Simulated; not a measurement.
Input and command of a calculation (plane waves; scalar-relativistic PAW potentials unless the input names others):

```yaml
crystal:
  lattice:
    - [4.0018154455, 0.0, 0.0]
    - [0.0, 4.0018154455, 0.0]
    - [0.0, 0.0, 4.0018154455]
  atoms:
    - { symbol: Ba, position: [0.5, 0.5, 0.5] }
    - { symbol: Ti, position: [0.0, 0.0, 0.0] }
    - { symbol: O, position: [0.5, 0.0, 0.0] }
    - { symbol: O, position: [0.0, 0.5, 0.0] }
    - { symbol: O, position: [0.0, 0.0, 0.5] }
basis:
  ecutwfc: 420
kpoints:
  mp_grid: { grid: [6, 6, 6] }
hamiltonian:
  xc: pbe
  dispersion: d3bj
  hubbard: { sites: [{ species: Ti, l: d, u_eff: 20.0 }] }
scf:
  occupations: { method: gaussian, width: 0.02 }
  max_iter: 75
output:
  forces: true
  eigenvalues: true
  stress: true
```

```bash
dft run input.yaml --threads 2 --pin off --max-ram 5120MiB --backend cpu --events-out ev --progress --plain --runs-dir out
```

Abridged log:
```
Basis set: ecut = 420 eV, 1237 PW (Γ), exchange–correlation on 54×54×54 points (8 copies of the dense FFT grid, shifted against one another)
Bands: 25, of which v1, the nominal top of the filled ones, is band 20 counted from 1 (19 counted from 0)
Symmetry: 48 space group operations
k-points: 20 of 216
SCF iter   1: F=—  HF=-10149.254718 eV  |F-HF|=—  |Δ(HF+E_count)|=         —  Δρ=9.96e-2  dr2=1.00e1  ethr=3.10e-3  ⟨swp⟩=12.4  Hψ=3465  notcnv=0
SCF iter   2: F=—  HF=-10147.028879 eV  |F-HF|=—  |Δ(HF+E_count)|=    2.23e0  Δρ=5.09e-2  dr2=2.81e0  ethr=3.10e-3  ⟨swp⟩=8.0  Hψ=1980  notcnv=0  defer=25
SCF iter   3: F=—  HF=-10146.250312 eV  |F-HF|=—  |Δ(HF+E_count)|=   7.79e-1  Δρ=2.14e-2  dr2=2.48e-1  ethr=3.10e-3  ⟨swp⟩=6.7  Hψ=2164  notcnv=0  defer=23
SCF iter   4: F=—  HF=-10146.328243 eV  |F-HF|=—  |Δ(HF+E_count)|=   7.79e-2  Δρ=1.66e-2  dr2=1.21e-1  ethr=6.19e-4  ⟨swp⟩=5.2  Hψ=1296  notcnv=0  defer=19
SCF iter   5: F=—  HF=-10146.386711 eV  |F-HF|=—  |Δ(HF+E_count)|=   5.85e-2  Δρ=6.65e-3  dr2=1.55e-2  ethr=3.03e-4  ⟨swp⟩=6.0  Hψ=1346  notcnv=0  defer=21
SCF iter   6: F=—  HF=-10146.391281 eV  |F-HF|=—  |Δ(HF+E_count)|=   4.57e-3  Δρ=1.53e-3  dr2=2.48e-3  ethr=3.88e-5  ⟨swp⟩=6.7  Hψ=1521  notcnv=0  defer=18
SCF iter   7: F=—  HF=-10146.390695 eV  |F-HF|=—  |Δ(HF+E_count)|=   5.86e-4  Δρ=6.32e-4  dr2=4.18e-4  ethr=6.21e-6  ⟨swp⟩=3.4  Hψ=809  notcnv=0  defer=17
SCF iter   8: F=—  HF=-10146.390581 eV  |F-HF|=—  |Δ(HF+E_count)|=   1.14e-4  Δρ=1.40e-4  dr2=2.02e-5  ethr=1.05e-6  ⟨swp⟩=3.9  Hψ=912  notcnv=0  defer=17
SCF iter   9: F=—  HF=-10146.390573 eV  |F-HF|=—  |Δ(HF+E_count)|=   8.21e-6  Δρ=7.77e-6  dr2=3.72e-8  ethr=2.50e-10  ⟨swp⟩=14.4  Hψ=4152  notcnv=0
SCF iter  10: F=-10146.390573 eV  HF=-10146.390573 eV  |F-HF|=1.64e-9  |Δ(HF+E_count)|=   6.48e-9  Δρ=2.09e-6  dr2=3.33e-9  ethr=9.29e-11  ⟨swp⟩=2.5  Hψ=1830  notcnv=0
the search or the solves at the SCF's close seem to have found levels that the self-consistency loop had missed (the run counts 1). By its estimate they hold under 1e-12 electrons; where the run keeps them, the occupations were computed again with them
SCF 1 converged in 10 iterations: F = -10146.390573 eV  dr2 = 3.33e-9
SCF converged after 10 iterations
Free energy (F): -10146.390573 eV
Harris-Foulkes:  -10146.390573 eV  (|F-HF|=1.64e-9)
Internal energy: -10146.390573 eV  (E = F + TS)
E sigma→0 (E₀):  -10146.390573 eV
Fermi energy:    12.509802 eV
  E_disp       = -1.325687  (pairwise vdW)
--- Forces (eV/Å), atoms counted from 1 ---
  atom   1  Ba     0.00000000     0.00000000     0.00000000
  atom   2  Ti     0.00000000     0.00000000     0.00000000
  atom   3  O      0.00000000     0.00000000     0.00000000
  atom   4  O      0.00000000     0.00000000     0.00000000
  atom   5  O      0.00000000     0.00000000     0.00000000
--- Stress (GPa, compression-positive) ---
       10.157563       0.000000       0.000000
        0.000000      10.157563       0.000000
        0.000000       0.000000      10.157563
  P = ⅓ Tr σ = 10.1576 GPa (101.576 kbar)
Occupation matrices written to <dir>
```

Task: What should be changed?

Result: The fault is an enormous or negative U (hamiltonian.hubbard: {"sites": [{"species": "Ti", "l": "d", "u_eff": 4.0}]} → {"sites": [{"species": "Ti", "l": "d", "u_eff": 20.0}]}, the first being the value of the sound run). Setting it back cures it. The run converged all the same, with an energy at zero smearing 2.2 eV/atom above the reference's (the Hamiltonian itself differs), pressure 10.16 GPa, largest force 0.000 eV/Å, gap on the mesh 2.65 eV, so convergence alone doesn't show that an input is right. A reference run on usual settings, whose relaxation ended at this geometry, converged, and the end of its own relaxation has pressure 0.02 GPa, largest force 0.000 eV/Å, gap on the mesh 2.26 eV.

The run took 3.8 s on 2 threads of Intel(R) Xeon(R) Platinum 8259CL CPU @ 2.50GHz (Skylake/Cascade Lake), on a shared host, peak memory 0.44 GiB.